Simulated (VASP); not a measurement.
Write the native input for VASP 6.6.1 that does the following.

* Task: single point
* Functional: PBE
* Potentials or basis: VASP PAW PBE potentials, release 64 (Eu, S)
* Cutoff: 520 eV
* k mesh: 10 × 10 × 10
* Occupations: gaussian, width 0.02 eV
* Spin: collinear spin, typed start
* Starting moments: [7.0, 0.0] μB
* Dipole correction: no
* Further INCAR settings: ALGO = Fast; EDIFF = 1e-07; NBANDS = 22

The structure of EuS lies in POSCAR:

```
EuS
1.0
    0.0000000000      2.9785000000      2.9785000000
    2.9785000000      0.0000000000      2.9785000000
    2.9785000000      2.9785000000      0.0000000000
Eu S
1 1
Direct
    0.0000000000      0.0000000000      0.0000000000
    0.5000000000      0.5000000000      0.5000000000
```

These files were run (other wordings do the same):

INCAR

```
PREC     = Accurate       # precision mode
ENCUT    = 520            # plane-wave cutoff, eV
EDIFF    = 1E-7           # SCF threshold, eV
ISMEAR   = 0              # smearing method
SIGMA    = 0.02           # smearing width, eV
LREAL    = F              # projectors in reciprocal space
LASPH    = T              # aspherical terms in the spheres
NELM     = 150            # most SCF steps
ALGO     = Fast           # electronic algorithm
ISIF     = 2              # what is computed and relaxed
LWAVE    = F              # write WAVECAR
LCHARG   = T              # write CHGCAR
ISPIN    = 2              # spin polarisation
MAGMOM   = 7 0            # initial moments
LORBIT   = 11             # projections on sites
LMAXMIX  = 6              # l up to which the mixer works
GGA      = PE             # functional
LELF     = T              # ELF
LVHAR    = T            
NBANDS   = 22             # bands
```

KPOINTS

```
Automatic mesh
0
Gamma
  10 10 10
```

Potentials or basis: VASP PAW PBE potentials, release 64 (Eu, S).

Run with:

```bash
$ cat potpaw_PBE.64/Eu/POTCAR potpaw_PBE.64/S/POTCAR > POTCAR
$ mpirun -np 1 vasp_std > vasp.out
```

It gave:

The pressure is -2.8 GPa. The band gap on the k mesh is none (metal or under the smearing width) and the net moment is 6.99 μB per cell. The site moments are Eu +6.59; S -0.07 μB. The valence electrons inside the program's atomic spheres are Eu 14.75; S 3.75.

Caveat: spin-orbit coupling is left out, which moves the levels of the heavy elements; a cell with one magnetic atom can't hold antiferromagnetic order, which such compounds often take; without U or exact exchange the f levels are misplaced, which can close gaps and shift moments and volumes.

It took 3.7 min on 1 thread of Intel(R) Xeon(R) 6975P-C (Granite Rapids), on a shared host, peak memory 0.27 GiB.
